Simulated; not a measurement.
**Sr₃V₂O₈, one structure, two calculations**

Cell: an entry of the Crystallography Open Database (COD), its atoms then relaxed with PBE in this cell.

```cif
data_Sr3V2O8
_symmetry_space_group_name_H-M 'R-3m:H'
_symmetry_Int_Tables_number 166
_cell_length_a 5.6214
_cell_length_b 5.6214
_cell_length_c 20.0997
_cell_angle_alpha 90.000
_cell_angle_beta 90.000
_cell_angle_gamma 120.000
loop_
_atom_site_label
_atom_site_type_symbol
_atom_site_symmetry_multiplicity
_atom_site_Wyckoff_symbol
_atom_site_fract_x
_atom_site_fract_y
_atom_site_fract_z
Sr1 Sr 3 a 0.0000 0.0000 0.0000
Sr2 Sr 6 c 0.0000 0.0000 0.7981
V V 6 c 0.0000 0.0000 0.5940
O6 O 6 c 0.0000 0.0000 0.6785
O8 O 18 h 0.1665 0.8335 0.5652
```

One atom of each set is listed; the run and its k-mesh use a cell of 13 atoms with edges of 7.44, 7.44, 7.44 Å.

First run. Method: Kohn–Sham DFT, PBE, plane waves and PAW, scalar-relativistic, 420 eV cutoff, Γ-centred 5×5×5 k-points, Fermi–Dirac smearing 0.02 eV.

```tsv
site	V_zz (10²¹ V/m²)	η
Sr1	-11.92	0.00
Sr2	-10.06	0.00
V	-0.81	0.00
O6	0.70	0.00
O8	-1.83	0.17
```

Second run. The same atoms and settings, except that the functional is r2SCAN and the cutoff is 500 eV.

Question: What does the second run give?

Answer: 

```csv
site,V_zz,η,change of V_zz
Sr1,-12.32,0.00,-0.40
Sr2,-10.39,0.00,-0.33
V,-0.80,0.00,+0.01
O6,0.85,0.00,+0.15
O8,-1.97,0.34,-0.14
```

The largest change of V_zz is on Sr1, from -11.92 to -12.32. In per cent, |V_zz| changes by +3 on Sr, -1 on V, +8 to +21 on O (all sites that start above 0.5). Where |V_zz| stays above 0.1, η moves most on O8, from 0.17 to 0.34.

Without spin–orbit coupling (the program notes it for Sr) the gradients can shift by some per cent, and by up to a factor of two, as the program warns. The database entry as given showed forces above 3 eV/Å or a pressure above 30 GPa, though relaxing it moves no atom far.
For the second run: The largest force is 0.4 eV/Å, so the atoms aren't at the calculated equilibrium and relaxing them would move these values.

Run times: of two timed runs behind this (inputs of 13 atoms), the shorter took 58 s of wall time and the longer 94 s, on one thread of Intel Xeon Platinum 8259CL (Skylake/Cascade Lake). Launch command: `dft run input.yaml --threads 1 --pin off --max-ram 2560MiB --backend cpu --events-out ev --progress --plain --runs-dir out`. The hosts were shared, so the times are rough. The program was a development build.
